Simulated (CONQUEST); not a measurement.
# HgPd (Potarite) under changes of volume

One of the cells (16.949 Å³/atom); the others are scaled copies at fixed shape and fractional positions:

```
Hg Pd
1.0
     3.02600    0.00000    0.00000
     0.00000    3.02600    0.00000
     0.00000    0.00000    3.70200
Hg Pd
1 1
Direct
  0.00000 0.00000 0.00000
  0.50000 0.50000 0.50000
```

* Program: CONQUEST 1.3
* Functional: PBE
* Potentials or basis: PseudoDojo NC PBE, DZP, grid of 32 × 32 × 36 points
* k mesh: 9 × 9 × 7
* Occupations: fermi-dirac, width 0.05 eV
* Spin: no spin polarisation

| volume (Å³/atom) | energy over the lowest point (meV/atom) | pressure (GPa) |
| --- | --- | --- |
| 15.932 | ? | ? |
| 16.271 | 91.24 | 17.4 |
| 16.610 | 58.80 | 13.5 |
| 16.949 | 33.89 | 10.1 |
| 17.288 | 16.98 | 6.4 |
| 17.627 | 6.12 | 4.0 |
| 17.966 | 0.00 | 1.8 |

Question: What does the run at 15.932 Å³/atom give?

Answer: Energy over the lowest point 132.80 meV/atom; pressure 21.9 GPa.

Worked out: A Birch-Murnaghan fit of order 3 (a polynomial in V^(-2/3)) to the other rows has its minimum at 18.27 Å³/atom, just outside them, with B0 = V·E''(V) = 95 GPa (rough, since the energies scatter) at fixed shape and positions, which overstates the stiffness. It gives 133.98 meV/atom at 15.932 Å³/atom, against the run's 132.80, and -dE/dV = 22.7 GPa, against 21.9.

Energies are extrapolated to zero smearing.

Caveats: the basis of atomic orbitals isn't converged, which shifts pressures, moduli and gaps.

Cost: 7 timed runs behind this (PBE equation of state) took 58 to 68 s of wall time each (median 63 s), on one thread of Intel Xeon 6975P-C (Granite Rapids). Launch command: `OMP_NUM_THREADS=1 Conquest`. The hosts were shared with other jobs, which can slow a run.
